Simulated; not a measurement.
# Calculated ¹⁷O NMR of the central transition for KIO3

Cell: a structure deposited in the COD whose atoms were relaxed with PBE, the cell held.

```
CELL_PARAMETERS angstrom
3.16980 1.83008 2.64140
-3.16980 1.83008 2.64140
0.00000 -3.66017 2.64140
ATOMIC_POSITIONS crystal
K 0.00391 0.00391 0.00391
I 0.50645 0.50645 0.50645
O 0.54649 0.10156 0.54649
O 0.54649 0.54649 0.10156
O 0.10156 0.54649 0.54649
```

Sites (sets of like atoms) are named by element and the number of their first atom in this list.

The numbers come from a DFT calculation (PBE, plane waves and PAW, scalar-relativistic, 420 eV cutoff, Γ-centred 4×4×4 k-points, Fermi–Dirac smearing 0.02 eV).

¹⁷O has I = 5/2 and Q = -25.58 mb (Pyykkö 2018); at 21.1 T its Larmor frequency is ν₀ = 121.8 MHz. Only the quadrupole interaction is simulated: positions count from each site's isotropic chemical shift, and J coupling is left out, as are shift anisotropy and dipolar coupling, which fast spinning averages.

Problem. Simulate the second-order pattern (fast magic-angle spinning, Gaussian broadening 0.2 kHz) of site O (1 I at 1.84 Å; also 1 I at 2.70 Å, 3 K at 2.96–3.21 Å).

Solution. The calculation gives C_Q = -8.55 MHz and η = 0.06, so ν_Q = 1.28 MHz and the centre of gravity lies at -29.6 ppm (-3.60 kHz).

(offset (kHz), height): (-9.330, 0), (-8.954, 3), (-8.579, 5), (-8.204, 5), (-7.829, 5), (-7.454, 6), (-7.079, 6), (-6.704, 6), (-6.328, 6), (-5.953, 12), (-5.578, 74), (-5.203, 58), (-4.828, 44), (-4.453, 39), (-4.078, 37), (-3.702, 37), (-3.327, 37), (-2.952, 39), (-2.577, 42), (-2.202, 48), (-1.827, 63), (-1.451, 100), (-1.076, 29), (-0.701, 0)

At O V_zz points along its bond to I (within 2°).

Without spin–orbit coupling the gradients at and beside I can be off by some per cent, at some sites by more.

The run behind this (5 atoms in its input) took 14 s (wall time) on one thread of Arm Neoverse V1. The command was `dft run input.yaml --threads 1 --pin off --max-ram 3072MiB --backend cpu --events-out ev --progress --plain --runs-dir out`. The host was shared, so the time is rough. The program was a development build.
